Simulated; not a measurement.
Debugging cell relaxations under several functionals of ZrB, space group Fm-3m (unnamed code's Python interface).

Script `run_lattice.py`:
```python
"""How the lattice of ZrB depends on the functional."""

import dft as az
import numpy as np

def edges_and_angles(cell):
    cell = np.asarray(cell)
    a, b, c = np.linalg.norm(cell, axis=1)
    cosines = cell[1] @ cell[2] / (b * c), cell[0] @ cell[2] / (a * c), cell[0] @ cell[1] / (a * b)
    return (a, b, c, *np.degrees(np.arccos(cosines)))

structure = (
    az.Lattice.of((0.0, 2.456321, 2.456321), (2.456321, 0.0, 2.456321), (2.456321, 2.456321, 0.0))
    .atom("Zr", (0.5, 0.5, 0.5))
    .atom("B", (0.0, 0.0, 0.0))
)

model = (
    structure.calculation()
    .basis(31 * az.Ry)
    .kpoints(8)
    .occupations(az.OccupationsMethod.FERMI_DIRAC, width=0.1)
    .charge(-2)
    .scf(max_iterations=60)
    .relax(cell=True, max_steps=30)
)

levels = [("r2scan", "d4"), ("pbe", "d4"), ("lda", "none"), ("revpbe", "d3bj")]
print("level            a       b       c    alpha   beta  gamma  V/atom  steps")
for name, dispersion in levels:
    seen = []
    run = model.functional(name, dispersion=dispersion).session().plan()
    done = run.execute(on_event=lambda e: seen.append(e) if e["event"] == "relax_step" else None)
    cell = done.lattice.cell_ang
    label = name if dispersion == "none" else f"{name}+{dispersion}"
    print("{:13s} {:7.4f} {:7.4f} {:7.4f} {:6.2f} {:6.2f} {:6.2f}".format(label, *edges_and_angles(cell)), f"{abs(np.linalg.det(cell)) / len(done.lattice.sites):7.3f} {len(seen):5d}")
```

```console
$ python run_lattice.py
level            a       b       c    alpha   beta  gamma  V/atom  steps
DeckWarning: basis.ecutwfc = 421.77648681281397 eV is below the records' recommended 500 eV, and the density's cutoff is lower with it unless basis.ecutrho_ratio is high enough to keep the records' density cutoff: compare with a run at a higher cutoff
r2scan+d4      2.8063  2.8063  2.8063  60.00  60.00  60.00   7.814     9
Traceback (most recent call last):
  File "run_lattice.py", line 33, in <module>
    done = run.execute(on_event=lambda e: seen.append(e) if e["event"] == "relax_step" else None)
dft.NonConvergedError: refused after 6 iterations: one_centre_occupation = 2.62e0 (threshold 2.00e0); read on the B atom at site 1 (counted from 0), in its partial waves of l = 2. The loop had accepted its state. The figure is how many electrons the atom's PAW partial-wave expansion lays in one spin orbital inside its sphere. Of a state that the partial waves describe, at an atom whose sphere does not reach far into another's, it is at most what a level can hold: about one, and more with the corrected tetrahedra; the threshold leaves room over one. Most likely the run has filled a ghost state, a level that the dataset's projectors bind and the atom lacks (a dataset that is sound under one functional can have one under another), or spheres, of atoms or of an atom and its images, overlap so deeply that the expansion counts electrons twice. The SCF's residuals do not see that, and the energy, the forces and the levels can be wrong by many eV: no result is given. To try: another dataset for the element (`hamiltonian.pseudopotentials`: `source: dft` if the run read another table, another `kind`, or another file under `paw`); where atoms stand so close that spheres overlap [...]
The last result that the run could keep is in <dir> where next_state_free_energy_ev on a file's second line is a number, the run has left its state, where lower_state_in_no_save there is true it has gone on to a lower one that no save has, where lower_state_not_kept there is true it has shown a lower one that it does not keep, where withdrawn there is true it has taken that telling back, where relaxation_convergence_pending there is true the relaxation had not been seen to end on it, where checkpoint_pending there is true a resume need not go on from it, and where ended_on there is non_converged, with further_exchange_loops ahead (goes_on_to, as later_telling there has it, where it stands), the run gives no result, that one neither; one whose goes_on_to is unconverged_end is of a structure not shown to be relaxed.
```
(Warnings from the package without file and line, shortened.)

Find the fault and give the corrected script.

The fault: the net charge is wrong for this system. The correction:

```diff
--- before
+++ after
@@ -22,3 +22,2 @@
     .occupations(az.OccupationsMethod.FERMI_DIRAC, width=0.1)
-    .charge(-2)
     .scf(max_iterations=60)
```

With that change:

Output of `python run_lattice.py`:
```text
level            a       b       c    alpha   beta  gamma  V/atom  steps
DeckWarning: basis.ecutwfc = 421.77648681281397 eV is below the records' recommended 500 eV, and the density's cutoff is lower with it unless basis.ecutrho_ratio is high enough to keep the records' density cutoff: compare with a run at a higher cutoff
r2scan+d4      3.4659  3.4659  3.4659  60.00  60.00  60.00  14.720     4
pbe+d4         3.4450  3.4450  3.4450  60.00  60.00  60.00  14.456     5
lda            3.4170  3.4170  3.4170  60.00  60.00  60.00  14.105     5
revpbe+d3bj    3.4238  3.4238  3.4238  60.00  60.00  60.00  14.190     5
```
(Warnings from the package without file and line.)

Caveats:
- The cutoff lies under the one recommended for these potentials in some of the runs.
- Forces vanish by symmetry, so the ions can't move, and the end may be a saddle.
- Dispersion corrections can be off by several per cent in the lattices of metals, and by several GPa in the pressure at a fixed cell.
- For a metal this k-point mesh is coarse: on a finer one energies can move by several to tens of meV an atom and pressures by half a GPa or more, differences at one mesh by less.
- Edges and angles are those of the cell as typed, here a primitive one, not of the conventional cell.
- The structure comes from a database of computed cells and needn't be a stable or known phase.
- Wall time of the script: 34 s on 1 thread of Arm Neoverse N1 (shared host), peak memory 0.42 GiB.
